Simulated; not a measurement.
Runs of the program on PbO (Litharge). The structure is tetragonal, space group P4/nmm (No. 129). Conventional cell: a = 3.990 Å, b = 3.990 Å, c = 5.010 Å, α = 90.00°, β = 90.00°, γ = 90.00°. Pb (site symmetry 4mm) is surrounded by 4 O at 2.33 Å. O (site symmetry -4m2) has 4 Pb at 2.33 Å as nearest neighbours.

```tsv
task	level	cell	k mesh	points for each segment of the path	gap on the mesh (eV)	pressure (GPa)	relaxed volume (Å³/atom)	largest force (eV/Å)
band structure	PBE0	as given	6 × 6 × 4	4	2.46	-1.0	-	0.65
relaxation of cell and atoms	PBE0	relaxed	4 × 4 × 4	-	3.22	0.0	(c)	-
relaxation of cell and atoms	HSE06	relaxed	4 × 4 × 4	-	(b)	0.0	(a)	-
band structure	HSE06	as given	6 × 6 × 4	4	1.81	-0.9	-	0.65
```

Alike in all rows: potentials or basis built-in PAW; no spin polarisation; cutoff (eV) 420; smearing fermi-dirac 0.05 eV.

Question: Fill in the values left out.

Answer: (a) 22.25; (b) 2.58; (c) 22.16.

Caveats: spin-orbit coupling is left out, which as a rule narrows the gap of such compounds by several tenths of an eV; the PAW data sets come from PBE, with cores solved anew for the run's functional, which leaves a small shift of forces and pressure; the thresholds are loose for stress (some runs); the plane-wave basis is chosen anew once the cell has moved, so the energies of steps on either side of that aren't comparable (some runs).

A k mesh can miss the band edges, and the runs leave out spin-orbit coupling on Pb.

Cost: 4 timed runs behind this (inputs of 4 atoms) took 85 s to 15 min of wall time each, on 2 threads of AMD EPYC 7R13 (Zen 3) or Intel Xeon at 2.5 GHz (Skylake/Cascade Lake), plus one NVIDIA H100 GPU for 3 of the runs. Of these: HSE06 band structure, 85 s on one NVIDIA H100 GPU, with 2 threads; PBE0 cell relaxation, 15 min on 2 threads. This isn't a like-for-like benchmark. The hosts were shared with other jobs. The program was a development build.
